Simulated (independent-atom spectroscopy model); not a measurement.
# Ion backscattering of NiCl₂

Material: NiCl₂, density 3.532 g/cm³ (from a cell in the Crystallography Open Database). Calculated for a thin film: kinematic factor at the mean atomic weight, Rutherford cross section in the laboratory frame with L'Ecuyer screening, area = atoms × cross section. Energy loss, isotope splitting and nuclear resonances are left out, resolution is ideal, and atoms about as light as the ion give no peak.

Input settings:

```yaml
task: "rbs"
elements: ["Ni", "Cl"]
counts: [1, 2]
density: 3.532   # g/cm^3
ion: "H"
ion_energy: 0.1   # MeV
scattering_angle: 120   # deg
```

Conditions: 0.1 MeV ¹H ions, scattering angle 120°.

```
energy (keV)  assignment  relative intensity  kinematic factor  cross section (b/sr)
        91.8          Cl                75.2            0.9183                  65.1
        95.0          Ni               100.0            0.9498                   173
```

Task: How do the shares of the listed intensity compare with the atomic fractions?

Result: Ni: 57.1 % of the intensity, 33.3 % of the atoms; Cl: 42.9 % of the intensity, 66.7 % of the atoms. The Rutherford cross section grows roughly as Z².
